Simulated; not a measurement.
TlF: energy along a strain

TlF, Fmmm, a = 5.180 Å, b = 5.495 Å, c = 6.080 Å (as given, not relaxed at this level: 1.5 GPa). The structure is a COD entry; whether it is the stable form wasn't checked. The program: r2SCAN, PAW, 500 eV, Γ-centred 8×8×8 mesh on 2 atoms, Gaussian smearing 0.05 eV; no spin polarisation. Cell vectors (Å): 0.000 2.748 3.040; 2.590 0.000 3.040; 2.590 2.748 0.000. The cell is strained by x per cent times the pattern (1 1 0 0 0 0) in the order xx yy zz yz xz xy (engineering shears), with fractional coordinates held. y is the free energy over the start, V0 = 21.633 Å³/atom.

| x (%) | y (meV/atom) |
| --- | --- |
| -4.00 | ? |
| -3.00 | 46.22 |
| -2.00 | 26.12 |
| -1.00 | 10.89 |
| 0.00 | 0.00 |
| 1.00 | -7.02 |
| 2.00 | -10.61 |
| 3.00 | -11.16 |
| 3.50 | -10.40 |
| 4.00 | -9.02 |

**Question.** Fit y = c1 x + c2 x² + c3 x³ to the other rows, get the stiffness along the pattern, and predict the missing energy.

**Answer.** Least squares on the rows shown. y = −8.9051 x + 1.9480 x² − 0.071869 x³. The clamped-ion stiffness p·C·p = 2 × 19.48 eV × 160.2 / 21.633 Å³ = 289 GPa (second derivative at the start, which stands under stress). At x = -4.00 the fit asked for gives 71.39 meV/atom. The run gave 71.78 meV/atom, so the fit is 0.39 meV/atom too low, 0.47 % of the span of the series, against an rms of 0.03 meV/atom on the fitted rows. The row lies outside the fitted range. With a term in x⁴ added, a fit to the same known rows predicts 71.74 meV/atom, so most of the miss is curvature that the known rows already hold.

Spin–orbit coupling is left out, which can shift energies with elements as heavy as these.

Cost: 10 of the runs behind this (r2SCAN single point; inputs of 2 atoms) needed 6.2 to 9.7 s of wall time each (median 6.8 s), on one thread of Arm Neoverse V1 or Arm Neoverse V2. Launch command: `dft run input.yaml --threads 1 --pin off --max-ram 2560MiB --backend cpu --events-out ev --progress --plain --runs-dir out`. The hosts were shared, and the program was a development build.
